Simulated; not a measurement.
# EuZn (Pm-3m): couplings from the magnetic force theorem

```
CELL_PARAMETERS angstrom
3.80800 0.00000 0.00000
0.00000 3.80800 0.00000
0.00000 0.00000 3.80800
ATOMIC_POSITIONS crystal
Eu 0.00000 0.00000 0.00000
Zn 0.50000 0.50000 0.50000
```

Geometry: a structure as deposited in COD; nothing is relaxed.

Settings: PBE, 10×10×10 k mesh, Fermi–Dirac smearing of 0.08 eV. AE-PAW is all-electron PAW on datasets made for the crystal. Site moments are integrated in spheres about the atoms. Start moments (μB): Eu1 6.8.

Site moments (μB): Eu1 6.79, Zn2 0.02. Cell moment 7.01 μB.

Couplings come from the force theorem (directions of the magnetic atoms constrained, all else relaxed) on a 10×10×10 mesh, with E = −Σ J e_i·e_j over ordered pairs of unit vectors, so positive J favours parallel moments.

| pair | count | J AE-PAW (meV) | J, frozen-core files (meV) |
| --- | --- | --- | --- |
| Eu1–Eu at 3.81 Å | 6 | -1.25 | -1.36 |
| Eu1–Eu at 5.39 Å | 12 | -0.73 | -0.77 |
| Eu1–Eu at 6.60 Å | 8 | +1.24 | +1.31 |
| Eu1–Eu at 7.62 Å | 6 | +0.52 | +0.55 |
| Eu1–Eu at 8.51 Å | 24 | +0.03 | +0.03 |
| Eu1–Eu at 9.33 Å | 24 | -0.24 | -0.25 |
| Eu1–Eu at 10.77 Å | 12 | 0.00 | -0.01 |
| Eu1–Eu at 11.42 Å, set 1 | 6 | -0.28 | -0.29 |
| Eu1–Eu at 11.42 Å, set 2 | 24 | +0.03 | +0.03 |
| Eu1–Eu at 12.04 Å | 24 | -0.01 | -0.01 |
| Eu1–Eu at 12.63 Å | 24 | +0.05 | +0.05 |
| Eu1–Eu at 13.19 Å | 8 | +0.01 | +0.01 |

Pairs at one distance with different couplings are listed as sets.

The program reports that this state isn't the lowest of its own couplings. The gain of the softest rotation is smaller than what its band sum leaves out of a whole turn, though, so more bands could change its sign.

The couplings come from one mesh, and their convergence in k wasn't tested.

Without U a semilocal functional puts the f levels too near the Fermi level, which can change moments and the order of magnetic states; site and cell moments are spin moments. Spin–orbit coupling is left out although heavy atoms are present. With open f shells a run can end in a state that isn't the lowest. The program couldn't verify every level among the many empty bands that the force theorem sums over. None of this fixes the real material's magnetic order: only patterns that fit the cell were computed, at zero temperature, with a functional that can overstate moments.

Timing: of two timed runs behind this (inputs of 2 atoms), the shorter needed 95 s of wall time and the longer 2 min, on 2 threads of Arm Neoverse V1. Launch command: `dft run input.yaml --threads 2 --pin off --max-ram 5120MiB --backend cpu --events-out ev --progress --plain --runs-dir out`. The hosts were shared, so the times are rough. The program was a development build.
